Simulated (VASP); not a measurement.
A run of VASP 6.6.1:

File INCAR:

```
ALGO     = Normal         # electronic algorithm
EDIFF    = 1E-6           # SCF threshold, eV
ENCUT    = 520            # plane-wave cutoff, eV
GGA      = PE             # functional
ISIF     = 2              # what is computed and relaxed
ISMEAR   = 0              # smearing method
LASPH    = T              # aspherical terms in the spheres
LCHARG   = F              # write CHGCAR
LREAL    = F              # projectors in reciprocal space
LWAVE    = F              # write WAVECAR
NBANDS   = 15             # bands
NELM     = 100            # most SCF steps
PREC     = Accurate       # precision mode
SIGMA    = 0.1            # smearing width, eV
```

KPOINTS

```
k-points
0
Gamma
  6 6 6
```

Contents of POSCAR:

```
LiC
1.0
   -1.7957649200      2.4009909600      2.6653780900
    1.7957649200     -2.4009909600      2.6653780900
    1.7957649200      2.4009909600     -2.6653780900
Li C
2 2
Direct
    0.7393055600      0.2393055600      0.5000000000
    0.2606944400      0.7606944400      0.5000000000
    0.8697440600      0.0000000000      0.8697440600
    0.1302559400      0.0000000000      0.1302559400
```

Potentials or basis: VASP PAW PBE potentials, release 64 (Li_sv, C).

Run with:

```sh
$ cat potpaw_PBE.64/Li_sv/POTCAR potpaw_PBE.64/C/POTCAR > POTCAR
$ mpirun -np 1 vasp_std > vasp.out
```

Hardware: 1 thread of Intel(R) Xeon(R) 6975P-C (Granite Rapids) (shared host).

Question: How long does it take, and how much memory?

Answer: Run time: 15 s on 1 thread of Intel(R) Xeon(R) 6975P-C (Granite Rapids), on a shared host, peak memory 0.17 GiB. Counts: scf iterations 14, k points 46.
